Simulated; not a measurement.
Relaxation: B2W

Input:

```yaml
crystal:
  lattice:
    - [6.01236523, 0.0, 0.0]
    - [-1.50309131, 2.60343378, 0.0]
    - [0.0, 0.0, 3.03604536]
  atoms:
    - { symbol: W, position: [0.0, 0.0, 0.0] }
    - { symbol: W, position: [0.5, 0.0, 0.0] }
    - { symbol: B, position: [0.16665, 0.6667, 0.5] }
    - { symbol: B, position: [0.66665, 0.6667, 0.5] }
    - { symbol: B, position: [0.3333, 0.3333, 0.5] }
    - { symbol: B, position: [0.8333, 0.3333, 0.5] }
  symmetry: { tolerance: 0.0003 }
kpoints:
  mp_grid: { grid: [4, 8, 6], shift: [0, 0, 0] }
magnetization:
  spin_polarized: false
scf:
  occupations: { method: fermi_dirac }
  lower_state_search: "off"
hamiltonian:
  pseudopotentials: { kind: paw }
  xc: pbe
basis:
  ecutwfc: 420
  fft_grid_basis: typed
relax:
  max_steps: 40
  cell: { p_target: 5.0 }
  f_tol: 0.03
output:
  forces: true
  stress: true
  eigenvalues: true
  bader: true
  populations: true
  elf: true
  write_potential: true
  volumetric_format: npy
  dos:
    e_range: [-12, 8]
    de: 0.05
    projected: { site_lists: { B: [B], W: [W] } }
checkpoint:
  read: saved_state
```

Run with:

```bash
dft run input.yaml --threads 2 --pin off --max-ram 2560MiB --backend cpu --events-out ev --progress --plain --runs-dir out
```

Origin of the cell: a database entry, scaled a little.

The smearing width isn't typed, so it takes its default of 0.1 eV.

The saved state is a converged single point of the same cell.

Steps («new basis» is an SCF on plane waves selected anew at the same cell):

```json
{"step": "1", "ΔH (meV/atom)": "0.0", "max force component (eV/Å)": "0.001", "P (GPa)": "44.19", "volume (Å³)": "47.52", "SCF iterations": "6", "step was": "accepted"}
{"step": "2", "ΔH (meV/atom)": "-100.6", "max force component (eV/Å)": "0.001", "P (GPa)": "12.06", "volume (Å³)": "51.15", "SCF iterations": "6", "step was": "accepted"}
{"step": "3", "ΔH (meV/atom)": "-110.7", "max force component (eV/Å)": "0.000", "P (GPa)": "6.36", "volume (Å³)": "52.01", "SCF iterations": "6", "step was": "accepted"}
{"step": "4", "ΔH (meV/atom)": "-112.6", "max force component (eV/Å)": "0.000", "P (GPa)": "7.93", "volume (Å³)": "51.91", "SCF iterations": "6", "step was": "accepted"}
{"step": "5", "ΔH (meV/atom)": "-113.3", "max force component (eV/Å)": "0.000", "P (GPa)": "5.06", "volume (Å³)": "52.30", "SCF iterations": "6", "step was": "accepted"}
{"step": "6", "ΔH (meV/atom)": "-113.3", "max force component (eV/Å)": "0.000", "P (GPa)": "5.00", "volume (Å³)": "52.31", "SCF iterations": "6", "step was": "accepted"}
{"step": "7", "ΔH (meV/atom)": "-115.5", "max force component (eV/Å)": "0.000", "P (GPa)": "5.22", "volume (Å³)": "52.31", "SCF iterations": "6", "step was": "new basis"}
{"step": "8", "ΔH (meV/atom)": "-115.5", "max force component (eV/Å)": "0.000", "P (GPa)": "5.02", "volume (Å³)": "52.34", "SCF iterations": "6", "step was": "accepted"}
{"step": "9", "ΔH (meV/atom)": "-115.5", "max force component (eV/Å)": "0.000", "P (GPa)": "5.00", "volume (Å³)": "52.35", "SCF iterations": "6", "step was": "accepted"}
{"step": "10", "ΔH (meV/atom)": "-115.5", "max force component (eV/Å)": "0.000", "P (GPa)": "5.00", "volume (Å³)": "52.35", "SCF iterations": "7", "step was": "new basis"}
```

Step 1, with forces in eV/Å:

```xyz
6
Lattice="6.012 0.000 0.000 -1.503 2.603 0.000 0.000 0.000 3.036" Properties=species:S:1:pos:R:3:forces:R:3 pbc="T T T" step=1
W     0.000    0.000    0.000    0.000    0.000    0.000
W     3.006    0.000    0.000    0.000    0.000    0.000
B     0.000    1.736    1.518   -0.001   -0.001    0.000
B     3.006    1.736    1.518   -0.001   -0.001    0.000
B     1.503    0.868    1.518    0.001    0.001    0.000
B     4.509    0.868    1.518    0.001    0.001    0.000
```

Step 2, with forces in eV/Å:

```xyz
6
Lattice="6.090 0.000 0.000 -1.522 2.637 0.000 0.000 0.000 3.186" Properties=species:S:1:pos:R:3:forces:R:3 pbc="T T T" step=2
W     0.000    0.000    0.000    0.000    0.000    0.000
W     3.045    0.000    0.000    0.000    0.000    0.000
B     0.000    1.758    1.593   -0.001    0.000    0.000
B     3.045    1.758    1.593   -0.001    0.000    0.000
B     1.522    0.879    1.593    0.001    0.000    0.000
B     4.567    0.879    1.593    0.001    0.000    0.000
```

Step 3, with forces in eV/Å:

```xyz
6
Lattice="6.072 0.000 0.000 -1.518 2.629 0.000 0.000 0.000 3.258" Properties=species:S:1:pos:R:3:forces:R:3 pbc="T T T" step=3
W     0.000    0.000    0.000    0.000    0.000    0.000
W     3.036    0.000    0.000    0.000    0.000    0.000
B     0.000    1.753    1.629    0.000    0.000    0.000
B     3.036    1.753    1.629    0.000    0.000    0.000
B     1.518    0.876    1.629    0.000    0.000    0.000
B     4.554    0.876    1.629    0.000    0.000    0.000
```

Step 4, with forces in eV/Å:

```xyz
6
Lattice="5.997 0.000 0.000 -1.499 2.597 0.000 0.000 0.000 3.333" Properties=species:S:1:pos:R:3:forces:R:3 pbc="T T T" step=4
W     0.000    0.000    0.000    0.000    0.000    0.000
W     2.999    0.000    0.000    0.000    0.000    0.000
B     0.000    1.731    1.666    0.000    0.000    0.000
B     2.999    1.731    1.666    0.000    0.000    0.000
B     1.499    0.866    1.666    0.000    0.000    0.000
B     4.498    0.866    1.666    0.000    0.000    0.000
```

Step 7, with forces in eV/Å:

```xyz
6
Lattice="6.028 0.000 0.000 -1.507 2.610 0.000 0.000 0.000 3.325" Properties=species:S:1:pos:R:3:forces:R:3 pbc="T T T" step=7
W     0.000    0.000    0.000    0.000    0.000    0.000
W     3.014    0.000    0.000    0.000    0.000    0.000
B     0.000    1.740    1.662    0.000    0.000    0.000
B     3.014    1.740    1.662    0.000    0.000    0.000
B     1.507    0.870    1.662    0.000    0.000    0.000
B     4.521    0.870    1.662    0.000    0.000    0.000
```

Step 10, with forces in eV/Å:

```xyz
6
Lattice="6.025 0.000 0.000 -1.506 2.609 0.000 0.000 0.000 3.331" Properties=species:S:1:pos:R:3:forces:R:3 pbc="T T T" step=10
W     0.000    0.000    0.000    0.000    0.000    0.000
W     3.012    0.000    0.000    0.000    0.000    0.000
B     0.000    1.739    1.665    0.000    0.000    0.000
B     3.012    1.739    1.665    0.000    0.000    0.000
B     1.506    0.870    1.665    0.000    0.000    0.000
B     4.518    0.870    1.665    0.000    0.000    0.000
```

```yaml
Enthalpy_lowered_by: 115.5 meV/atom
Volume_change: 10.16 %
Final_pressure: 5.00 GPa
Relaxation_steps_listed: 10
```

Caveats: no dispersion correction, so spacings can come out too large where layers or molecules are weakly bound; no moments, though an odd count or open d shells may carry them; no spin-orbit coupling, though heavy elements are present; the k mesh is coarse if the cell is a metal; the relaxation held the start's symmetry, so the end may be a saddle point.

The run took 51 s on 2 threads of Arm Neoverse V1 (shared host), peak memory 0.38 GiB, from a saved density.
